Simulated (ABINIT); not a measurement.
# CaSi2 (P1) in ABINIT: convergence with tolvrs

Aim: find how far tolvrs must go before the results for CaSi2 settle, at LDA. This setting moves, with any that are tied to it; all else stays.

Everything below comes from runs of ABINIT 10.8.3 (patched build). Logs are shortened: lines on timing, memory, paths and dates and some standing lists are left out, and cuts for length are marked. The log counts tension as positive stress, the text compression.

### Step 1. The cell of the first run

The typed cell holds 3 atoms: a = 3.850 Å, b = 3.850 Å, c = 5.200 Å, α = 90.00°, β = 90.00°, γ = 120.00°.

The cell isn't the ideal one: atoms moved at random, drawn with an rms of 0.05 Å.

### Step 2. With tolvrs 0.01

File run.abi:

```
# Pseudopotentials
pp_dirpath "./"
pseudos "Ca.upf, Si.upf"

# Structure
acell 3*1.0
rprim
     7.2754455798     0.0000000000     0.0000000000
    -3.6377227899     6.3007206960     0.0000000000
     0.0000000000     0.0000000000     9.8265758481
ntypat 2
znucl 20 14
natom 3
typat 1 2 2
xred
    -0.0070400000    -0.0009500000    -0.0043700000
     0.6718470000     0.3533080000     0.6012780000
     0.3386470000     0.6632300000     0.3946460000
chkprim 0
chksymtnons 0
tolsym 1.0e-6

# Plane-wave basis
ecut 36.0

# k points
kptopt 1
ngkpt 6 6 4
nshiftk 1
shiftk 0.0 0.0 0.0

# Exchange and correlation
ixc 7

# Bands and occupations
nband 13
occopt 7
tsmear 0.00367493

# SCF cycle
nstep 100
tolvrs 0.01

# Output
iomode 3
prtwf 0
prtden 0
prteig 0
prtebands 0
enunit 2
```

Potentials or basis: PseudoDojo NC SR LDA v0.4.1 standard.

Started as:

```bash
> abinit run.abi > log 2>&1
```

Wall time 76 s (1 thread of Arm Neoverse V2, shared host); peak memory 0.13 GiB.

It converged, with:

* Free energy: -1285.4153 eV
* Pressure: -4.8 GPa
* Largest force: 1.203 eV/Å
* Band gap on the k mesh: none (metal or under the smearing width)
* Valence electrons inside the program's atomic spheres: Ca 7.60; Si 1.73, 1.72

### Step 3. With tolvrs 0.001

run.abi: that of step 2 with these lines changed.

```diff
@@ -41,3 +41,3 @@
 nstep 100
-tolvrs 0.01
+tolvrs 0.001
```

Potentials or basis: PseudoDojo NC SR LDA v0.4.1 standard.

Started as:

```bash
> abinit run.abi > log 2>&1
```

Wall time 75 s (1 thread of Arm Neoverse V2, shared host); peak memory 0.14 GiB.

Results (log left out):

```
Free energy                                           : -1285.4153 eV
Pressure                                              : -4.8 GPa
Largest force                                         : 1.203 eV/Å
Band gap on the k mesh                                : none (metal or under the smearing width)
Valence electrons inside the program's atomic spheres : Ca 7.60; Si 1.73, 1.72
```

### Step 4. With tolvrs 0.0001

run.abi: that of step 3 with these lines changed.

```diff
@@ -41,3 +41,3 @@
 nstep 100
-tolvrs 0.001
+tolvrs 0.0001
```

Started as:

```bash
> abinit run.abi > log 2>&1
```

Run time: 86 s. Hardware: 1 thread of Arm Neoverse V2, shared host; peak memory 0.14 GiB.

Results (log left out):

* Free energy: -1285.4153 eV
* Pressure: -4.8 GPa
* Largest force: 1.203 eV/Å
* Band gap on the k mesh: none (metal or under the smearing width)
* Valence electrons inside the program's atomic spheres: Ca 7.60; Si 1.73, 1.72

### Step 5. With tolvrs 1e-05

run.abi: that of step 4 with these lines changed.

```diff
@@ -41,3 +41,3 @@
 nstep 100
-tolvrs 0.0001
+tolvrs 1.0e-5
```

Started as:

```bash
> abinit run.abi > log 2>&1
```

It took 96 s on 1 thread of Arm Neoverse V2, shared host; peak memory 0.13 GiB.

Results (log left out):

| Quantity | Value |
| --- | --- |
| Free energy | -1285.4153 eV |
| Pressure | -4.8 GPa |
| Largest force | 1.203 eV/Å |
| Band gap on the k mesh | none (metal or under the smearing width) |
| Valence electrons inside the program's atomic spheres | Ca 7.60; Si 1.73, 1.72 |

### Step 6. With tolvrs 1e-06

run.abi: that of step 5 with these lines changed.

```diff
@@ -41,3 +41,3 @@
 nstep 100
-tolvrs 1.0e-5
+tolvrs 1.0e-6
```

Potentials or basis: PseudoDojo NC SR LDA v0.4.1 standard.

Started as:

```bash
> abinit run.abi > log 2>&1
```

It took 96 s on 1 thread of Arm Neoverse V2, shared host; peak memory 0.13 GiB.

It converged, with:

```
Free energy                                           : -1285.4153 eV
Pressure                                              : -4.8 GPa
Largest force                                         : 1.203 eV/Å
Band gap on the k mesh                                : none (metal or under the smearing width)
Valence electrons inside the program's atomic spheres : Ca 7.60; Si 1.73, 1.72
```

### Step 7. With tolvrs 1e-08

run.abi: that of step 6 with these lines changed.

```diff
@@ -41,3 +41,3 @@
 nstep 100
-tolvrs 1.0e-6
+tolvrs 1.0e-8
```

Started as:

```bash
> abinit run.abi > log 2>&1
```

Run time: 2.1 min. Hardware: 1 thread of Arm Neoverse V2, shared host; peak memory 0.13 GiB.

It converged, with:

| Property | Result |
| --- | --- |
| Free energy | -1285.4153 eV |
| Pressure | -4.8 GPa |
| Largest force | 1.203 eV/Å |
| Band gap on the k mesh | none (metal or under the smearing width) |
| Valence electrons inside the program's atomic spheres | Ca 7.60; Si 1.73, 1.72 |

### Step 8. With tolvrs 1e-10

run.abi: that of step 7 with these lines changed.

```diff
@@ -41,3 +41,3 @@
 nstep 100
-tolvrs 1.0e-8
+tolvrs 1.0e-10
```

Started as:

```bash
> abinit run.abi > log 2>&1
```

Wall time 2.5 min (1 thread of Arm Neoverse V2, shared host); peak memory 0.13 GiB.

Results (log left out):

```yaml
Free_energy: -1285.4153 eV
Pressure: -4.8 GPa
Largest_force: 1.203 eV/Å
Band_gap_on_the_k_mesh: none (metal or under the smearing width)
Valence_electrons_inside_the_program's_atomic_spheres: Ca 7.60; Si 1.73, 1.72
```

### Step 9. With tolvrs 1e-13

run.abi: that of step 8 with these lines changed.

```diff
@@ -41,3 +41,3 @@
 nstep 100
-tolvrs 1.0e-10
+tolvrs 1.0e-13
```

Potentials or basis: PseudoDojo NC SR LDA v0.4.1 standard.

Started as:

```bash
> abinit run.abi > log 2>&1
```

run.abo:

```text
.Version 10.8.3 of ABINIT
 Symmetries : space group P1 (#  1); Bravais aP (primitive triclinic)
================================================================================
 Values of the parameters that define the memory need of the present run
     intxc =       0    ionmov =       0      iscf =       7    lmnmax =       6
     lnmax =       6     mgfft =      54  mpssoang =       3    mqgrid =    3001
     natom =       3  nloc_mem =       1    nspden =       1   nspinor =       1
    nsppol =       1      nsym =       1    n1xccc =    2501    ntypat =       2
    occopt =       7   xclevel =       1
       mpw =        4662          nfft =       86400          nkpt =          76
================================================================================
================================================================================

--------------------------------------------------------------------------------
------------- Echo of variables that govern the present computation ------------
--------------------------------------------------------------------------------
 -outvars: echo values of preprocessed input variables --------
            acell      1.0000000000E+00  1.0000000000E+00  1.0000000000E+00 Bohr
              amu      4.00780000E+01  2.80855000E+01
          chkprim           0
      chksymtnons           0
             ecut      3.60000000E+01 Hartree
           enunit           2
                       outvar_i_n : Printing only first  50 k-points.
              ixc           7
                       outvar_i_n : Printing only first  50 k-points.
         kptrlatt        6    0    0      0    6    0      0    0    4
          kptrlen      3.93063034E+01
            natom           3
            nband          13
            ngfft          40      40      54
             nkpt          76
            nstep         100
             nsym           1
           ntypat           2
                       prtocc : prtvol=0, do not print more k-points.
           occopt           7
           prtden           0
        prtebands           0
           prteig           0
            prtwf           0
            rprim      7.2754455798E+00  0.0000000000E+00  0.0000000000E+00
                      -3.6377227899E+00  6.3007206960E+00  0.0000000000E+00
                       0.0000000000E+00  0.0000000000E+00  9.8265758481E+00
          spgroup           1
           tolsym      1.00000000E-06
           tolvrs      1.00000000E-13
           tsmear      3.67493000E-03 Hartree
            typat      1  2  2
                       outvars : Printing only first  50 k-points.
           xangst     -2.5275249983E-02 -3.1674879122E-03 -2.2723999985E-02
                       1.9064930487E+00  1.1779987571E+00  3.1266455979E+00
                       2.7073199982E-02  2.2113400084E+00  2.0521591986E+00
            xcart     -4.7763300231E-02 -5.9856846612E-03 -4.2942136456E-02
                       3.6027497230E+00  2.2260950277E+00  5.9085038728E+00
                       5.1160933317E-02  4.1788269872E+00  3.8780188521E+00
             xred     -7.0400000000E-03 -9.5000000000E-04 -4.3700000000E-03
                       6.7184700000E-01  3.5330800000E-01  6.0127800000E-01
                       3.3864700000E-01  6.6323000000E-01  3.9464600000E-01
            znucl       20.00000   14.00000

================================================================================

 chkinp: Checking input parameters for consistency.

================================================================================
== DATASET  1 ==================================================================

--- !DatasetInfo
iteration_state: {dtset: 1, }
dimensions: {natom: 3, nkpt: 76, mband: 13, nsppol: 1, nspinor: 1, nspden: 1, mpw: 4662, }
[... 81 lines left out ...]
pressure_GPa:  -4.7628E+00
xred      :
- [ -7.0400E-03,  -9.5000E-04,  -4.3700E-03, Ca]
- [  6.7185E-01,   3.5331E-01,   6.0128E-01, Si]
- [  3.3865E-01,   6.6323E-01,   3.9465E-01, Si]
cartesian_forces: # hartree/bohr
- [  1.20342595E-03,   1.60720622E-03,   6.28651687E-04, ]
- [  6.41782363E-03,  -1.10041960E-02,  -1.96160843E-02, ]
- [ -7.62124958E-03,   9.39698980E-03,   1.89874326E-02, ]
force_length_stats: {min:   2.10393650E-03, max:   2.33895608E-02, mean:   1.60027157E-02, }
...

 Integrated electronic density in atomic spheres:
 ------------------------------------------------
 Atom  Sphere_radius  Integrated_density
    1        2.00000          7.59782771
    2        2.00000          1.73041763
    3        2.00000          1.72147861
================================================================================

 ----iterations are completed or convergence reached----

 Mean square residual over all n,k,spin=   10.730E-07; max=  27.751E-05
 reduced coordinates (array xred) for    3 atoms
      -0.007040000000     -0.000950000000     -0.004370000000
       0.671847000000      0.353308000000      0.601278000000
       0.338647000000      0.663230000000      0.394646000000
 rms dE/dt=  1.0194E-01; max dE/dt=  1.9276E-01; dE/dt below (all hartree)
    1      -0.008755483660     -0.005748821766     -0.006177511285
    2      -0.046692550179      0.092680634549      0.192758922199
    3       0.055447962931     -0.086931795662     -0.186581464303

 cartesian coordinates (angstrom) at end:
    1     -0.02527524998282    -0.00316748791221    -0.02272399998469
    2      1.90649304870420     1.17799875714424     3.12664559789348
    3      0.02707319998160     2.21134000843676     2.05215919861740

 cartesian forces (hartree/bohr) at end:
    1      0.00120342595211     0.00160720621873     0.00062865168746
    2      0.00641782362754    -0.01100419601434    -0.01961608427747
    3     -0.00762124957964     0.00939698979561     0.01898743259002
 frms,max,avg= 1.0844392E-02 1.9616084E-02   3.249E-09  9.699E-10  1.811E-09 h/b

 cartesian forces (eV/Angstrom) at end:
    1      0.06188265055404     0.08264586668388     0.03232656951344
    2      0.33001775985007    -0.56585851035575    -1.00869961002160
    3     -0.39190041040411     0.48321264367188     0.97637304050816
 frms,max,avg= 5.5764106E-01 1.0086996E+00   1.671E-07  4.987E-08  9.313E-08 e/A
 length scales=  1.000000000000  1.000000000000  1.000000000000 bohr
              =  0.529177210544  0.529177210544  0.529177210544 angstroms
 Fermi (or HOMO) energy (hartree) =   0.21642   Average Vxc (hartree)=  -0.35290
 Eigenvalues (hartree) for nkpt=  76  k points:
 kpt#   1, nband= 13, wtk=  0.00694, kpt=  0.0000  0.0000  0.0000 (reduced coord)
  -1.29240   -0.60653   -0.60081   -0.60071   -0.19372    0.04942    0.12190    0.17714
   0.19309    0.28632    0.29966    0.31980    0.32877
      occupation numbers for kpt#   1
   2.00000    2.00000    2.00000    2.00000    2.00000    2.00000    2.00000    2.00000
   2.00000    0.00000    0.00000    0.00000    0.00000
 prteigrs : prtvol=0 or 1, do not print more k-points.

 Fermi (or HOMO) energy (eV) =   5.88903   Average Vxc (eV)=  -9.60287
 Eigenvalues (   eV  ) for nkpt=  76  k points:
 kpt#   1, nband= 13, wtk=  0.00694, kpt=  0.0000  0.0000  0.0000 (reduced coord)
 -35.16788  -16.50439  -16.34888  -16.34607   -5.27139    1.34488    3.31713    4.82027
   5.25431    7.79108    8.15415    8.70222    8.94615
 prteigrs : prtvol=0 or 1, do not print more k-points.

--- !EnergyTerms
iteration_state     : {dtset: 1, }
comment             : Components of total free energy in Hartree
kinetic             :  1.63065434446990E+01
hartree             :  9.71628537161943E+00
xc                  : -1.03534050385405E+01
Ewald energy        : -3.26070660151683E+01
psp_core            :  1.03312687987601E+00
local_psp           : -3.57627743212095E+01
non_local_psp       :  4.42920559279058E+00
internal            : -4.72380840859333E+01
'-kT*entropy'       : -5.55273957884345E-05
total_energy        : -4.72381396133291E+01
total_energy_eV     : -1.28541526255987E+03
band_energy         : -5.73969220440179E+00
...

 Cartesian components of stress tensor (hartree/bohr^3)
  sigma(1 1)=  1.10604302E-04  sigma(3 2)=  2.22447551E-05
  sigma(2 2)=  1.14497226E-04  sigma(3 1)= -1.86687629E-05
  sigma(3 3)=  2.60549699E-04  sigma(2 1)=  4.23231739E-06

-Cartesian components of stress tensor (GPa)         [Pressure= -4.7628E+00 GPa]
- sigma(1 1)=  3.25409092E+00  sigma(3 2)=  6.54463290E-01
- sigma(2 2)=  3.36862469E+00  sigma(3 1)= -5.49253967E-01
- sigma(3 3)=  7.66563679E+00  sigma(2 1)=  1.24519077E-01

== END DATASET(S) ==============================================================
================================================================================

 -outvars: echo values of variables after computation  --------
            acell      1.0000000000E+00  1.0000000000E+00  1.0000000000E+00 Bohr
           etotal     -4.7238139613E+01
            fcart      1.2034259521E-03  1.6072062187E-03  6.2865168746E-04
                       6.4178236275E-03 -1.1004196014E-02 -1.9616084277E-02
                      -7.6212495796E-03  9.3969897956E-03  1.8987432590E-02
            rprim      7.2754455798E+00  0.0000000000E+00  0.0000000000E+00
                      -3.6377227899E+00  6.3007206960E+00  0.0000000000E+00
                       0.0000000000E+00  0.0000000000E+00  9.8265758481E+00
           strten      1.1060430225E-04  1.1449722616E-04  2.6054969881E-04
                       2.2244755092E-05 -1.8668762902E-05  4.2323173898E-06
           xangst     -2.5275249983E-02 -3.1674879122E-03 -2.2723999985E-02
                       1.9064930487E+00  1.1779987571E+00  3.1266455979E+00
                       2.7073199982E-02  2.2113400084E+00  2.0521591986E+00
             xred     -7.0400000000E-03 -9.5000000000E-04 -4.3700000000E-03
                       6.7184700000E-01  3.5330800000E-01  6.0127800000E-01
                       3.3864700000E-01  6.6323000000E-01  3.9464600000E-01
 Calculation completed.
```

Wall time 3 min (1 thread of Arm Neoverse V2, shared host); peak memory 0.13 GiB.

Results:

| Property | Result |
| --- | --- |
| Free energy | -1285.4153 eV |
| Pressure | -4.8 GPa |
| Largest force | 1.203 eV/Å |
| Band gap on the k mesh | none (metal or under the smearing width) |
| Valence electrons inside the program's atomic spheres | Ca 7.60; Si 1.73, 1.72 |

### Step 10. The series at a glance

```tsv
tolvrs	energy less the tightest run, at zero smearing (meV/atom)	SCF cycles	CPU time (s)	peak memory (GiB)
0.01	0.00	5	76	0.13
0.001	0.00	5	75	0.14
0.0001	0.00	6	86	0.14
1e-05	0.00	7	96	0.13
1e-06	0.00	7	96	0.13
1e-08	0.00	10	130	0.13
1e-10	0.00	12	150	0.13
1e-13	0.00	15	180	0.13
```

Against the tightest run, the energy stays within 1 meV/atom from 0.01 on. The tightest run that finished is the yardstick and may itself not be fully converged.
